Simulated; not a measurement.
The system is Cu3N.

```
Cu N
1.0
     3.80700    0.00000    0.00000
     0.00000    3.80700    0.00000
     0.00000    0.00000    3.80700
Cu N
3 1
Cartesian
  0.0000 0.0000 1.9035
  0.0000 1.9035 0.0000
  1.9035 0.0000 0.0000
  0.0000 0.0000 0.0000
```

Base run:

- Program: an electronic-structure code
- Functional: PBE0
- Potentials or basis: built-in PAW
- Cutoff: 420 eV (not typed: the program's choice for these potentials)
- k mesh: 4 × 4 × 4
- Occupations: fermi-dirac, width 0.05 eV
- Spin: no spin polarisation

Its results: band gap on the k mesh 1.60 eV, indirect (least direct gap 2.34 eV); pressure 1.5 GPa.

**Question.** After a change of settings the same cell gave: band gap on the k mesh 0.79 eV, indirect (least direct gap 1.49 eV); pressure 1.7 GPa. Which change was it?
A. functional from PBE0 to r2SCAN0; cutoff from 420 eV (not typed: the program's choice for these potentials) to 500 eV (not typed: the program's choice for these potentials)
B. functional from PBE0 to B3LYP
C. functional from PBE0 to HSE03

**Answer.** C.

Caveats: the PAW data sets come from PBE, with cores solved anew for the run's functional, which leaves a small shift of forces and pressure; the thresholds are loose for stress.

Time and hardware: 9 timed runs behind this (inputs of 4 atoms) took 7.2 s to 7.3 min of wall time each (median 9.1 s), on 2 threads of Intel Xeon at 2.5 GHz (Skylake/Cascade Lake). For example: PBE band structure, 8.3 s; r2SCAN0 band structure, 7.3 min. Each time covers all that its run computed. The hosts were shared, so the times are rough. The program was a development build.
